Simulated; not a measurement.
# SCF questions for MgO

The cell (2 atoms) is MgO as an experimental structure (space group Fm-3m). The computed pressure is over 10 GPa in size, so the cell is far from the computed equilibrium volume. Source: COD entry 9006782; the sample's temperature and pressure aren't taken into account, and it need not be the stable phase.

```yaml
crystal:
  lattice:
    - [0.00000, 2.20400, 2.20400]
    - [2.20400, 0.00000, 2.20400]
    - [2.20400, 2.20400, 0.00000]
  atoms:
    - { symbol: Mg, position: [0.00000, 0.00000, 0.00000] }
    - { symbol: O, position: [0.50000, 0.50000, 0.50000] }
```

Numbers behind element symbols give the atom's place in this list.

These are results of an electronic-structure code, DFT, PBE, PAW, plane waves, scalar-relativistic, not measurements.

```json
{"Plane-wave cutoff": "420 eV", "k-point mesh": "8×8×8 (Γ-centred)", "Occupations": "Gaussian smearing, 0.02 eV", "Spin": "off"}
```

The starting density is a sum of atomic densities corrected by a trained network, so it is already close to self-consistency.

Gaps of semilocal functionals run low against measured ones.

Default run: converged in 6 iterations, with a gap of 3.53 eV on the k-mesh. The search for lower states is off, and runs that name a mixer don't switch to direct minimisation.

Question: What happens with Broyden, β 0.7, history 8, no preconditioner (limit 70 iterations)?

Answer: Converged in 5 iterations: the same free energy.

Question: What happens with linear mixing, β 0.1, no preconditioner (limit 70 iterations)?

Answer: Converged in 22 iterations: the same free energy.

Question: Change to Anderson, β 0.02, history 2, no preconditioner (limit 70 iterations). Does it converge, and to what?

Answer: Converged in 40 iterations: the same free energy.

Question: Change to linear mixing, β 0.7, no preconditioner (limit 70 iterations). Does it converge, and to what?

Answer: Not converged after 70 iterations. The run falls into a cycle of 2 steps and the residual stays around 6e+01 eV: the energy estimate swings by 3.1 eV, as each step overshoots and the next one undoes it.

Question: Outcome with cutoff 700 eV?

Answer: Converged in 6 iterations: free energy shifted by -3.2 meV/atom.

Question: Rank these settings by the iterations they needed, fewest first.
A. Anderson, β 0.8, backtracking line search
B. Anderson, β 0.02, history 2, no preconditioner
C. Broyden, β 0.7, history 8, no preconditioner
D. MSR1 mixing, preconditioner LDOS
E. linear mixing, β 0.1, no preconditioner

Answer: A (4), C (5), D (6), E (22), B (40).

Timing: 8 timed runs behind this (inputs of 2 atoms; 1 unconverged or failed) lasted 0.37 to 2.6 s of wall time each (median 0.5 s), on 2 threads of Arm Neoverse V2. Launch command: `dft run input.yaml --threads 2 --pin off --max-ram 5120MiB --backend cpu --events-out ev --progress --plain --runs-dir out`. The hosts were shared, and the program was a development build.
